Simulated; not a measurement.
Runs of the program on LuN. Symmetry: Fm-3m, No. 225, cubic system. The conventional cell has a = 4.766 Å, b = 4.766 Å, c = 4.766 Å, α = 90.00°, β = 90.00°, γ = 90.00°. Around Lu (site symmetry m-3m) lie 6 N at 2.38 Å. Around N (site symmetry m-3m) lie 6 Lu at 2.38 Å.

| task | level | spin | cell | k mesh | cutoff (eV) | points for each segment of the path | gap on the mesh (eV) | pressure (GPa) | relaxed volume (Å³/atom) |
| --- | --- | --- | --- | --- | --- | --- | --- | --- | --- |
| relaxation of cell and atoms | PBEsol+D4 | off | relaxed | 10 × 10 × 10 | 420 | - | none | 0.0 | 12.82 |
| band structure | r2SCAN | SOC, no magnetisation | as given | 7 × 7 × 7 | 500 | 14 | 0.35 | -3.7 | - |
| relaxation of cell and atoms | RPBE+D3(BJ) | off | relaxed | 10 × 10 × 10 | 420 | - | none | 0.0 | (a) |
| relaxation of cell and atoms | PBEsol+D3(BJ) | off | relaxed | 10 × 10 × 10 | 420 | - | none | 0.0 | (b) |

Alike in all rows: potentials or basis built-in PAW; smearing fermi-dirac 0.05 eV.

**Question.** Fill in the values left out.

**Answer.** (a) 11.83; (b) 12.69.

Caveats: the PAW data sets come from PBE, with cores solved anew for the run's functional, which leaves a small shift of forces and pressure; the plane-wave basis is chosen anew once the cell has moved, so the energies of steps on either side of that aren't comparable (some runs); pairwise dispersion overbinds metals, which lowers pressure and volume (some runs); the k mesh misses the band edges, so the gap on the mesh is wider than the one along the path (some runs); the volume moved by -13 % from the deposited cell, more than functionals usually miss (some runs).

A k mesh can miss the band edges, and rows without SOC leave out spin-orbit coupling on Lu.

A gap of «none» marks a metal or a gap under the smearing width.

Runs at the PBE level aren't shown here.

Wall times with 2 atoms in the input: RPBE+D3(BJ) cell relaxation, 8.4 s; PBEsol+D3(BJ) cell relaxation, 8.8 s; PBEsol+D4 cell relaxation, 9.8 s; r2SCAN band structure with spin-orbit coupling, 35 s. They ran on 2 threads of Arm Neoverse V1. Launch command: `dft run input.yaml --threads 2 --pin off --max-ram 5632MiB --backend cpu --events-out ev --progress --plain --runs-dir out`. This isn't a like-for-like benchmark. The hosts were shared with other jobs. The program was a development build.
